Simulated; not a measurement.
Runs of the program on TiPd. Symmetry: Pm-3m, No. 221, cubic system. Conventional cell: a = 3.180 Å, b = 3.180 Å, c = 3.180 Å, α = 90.00°, β = 90.00°, γ = 90.00°. Pd (site symmetry m-3m) has 8 Ti at 2.75 Å as nearest neighbours. Ti (site symmetry m-3m) is surrounded by 8 Pd at 2.75 Å.

```csv
task,level,cell,k mesh,cutoff (eV),smearing,basis error allowed,mesh quality,gap on the mesh (eV),pressure (GPa)
single point,PBE,as given,8 × 8 × 8,253,gaussian 0.028 eV,0.001 eV/atom,not flagged,none,(a)
single point,PBE,as given,3 × 3 × 3,217,fermi-dirac 0.02 eV,0.004 eV/atom,coarse,none,-1.9
band structure,BLYP,as given,8 × 8 × 8,253,fermi-dirac 0.05 eV,0.001 eV/atom,not flagged,-,5.7
relaxation of cell and atoms,BLYP,relaxed,8 × 8 × 8,-,fermi-dirac 0.05 eV,0.001 eV/atom,not flagged,-,0.0
elastic constants,PBE,as given,6 × 6 × 6,269,fermi-dirac 0.05 eV,0.001 eV/atom,coarse,none,-0.9
phonons,PBE,as given,6 × 6 × 6,269,fermi-dirac 0.05 eV,0.001 eV/atom,coarse,none,-
```

Alike in all rows: potentials or basis all-electron LAPW, scalar-relativistic; no spin polarisation.

Q: Estimate the missing entries.

A: (a) -0.5.

Caveats: some runs use coarse meshes; the k mesh is thin for a metal, which can move the energy by tens of meV per atom (some runs); a metal's response needs a denser mesh (some runs); the elastic tensor has a negative eigenvalue, so either the cell is unstable as it stands or the mesh is too thin (some runs).

A k mesh can miss the band edges, and the runs leave out spin-orbit coupling on Pd.

A gap of «none» marks a metal or a gap under the smearing width.

The runs don't all hold the same shells in valence.

Wall time of the runs: PBE single point (2 runs, 2 atoms), 1.9 to 12 s each; BLYP band structure (2 atoms), 15 s; BLYP cell relaxation (2 atoms), 37 s; PBE phonon run, 38 s; PBE elastic-constant run (2 atoms), 63 s. They ran on one thread of Arm Neoverse V1. Launch command: `dft run input.yaml --threads 1 --pin off --max-ram 3072MiB --backend cpu --events-out ev --progress --plain --runs-dir out`. The times give a sense of scale, and aren't a controlled comparison. The hosts were shared, and the program was a development build.
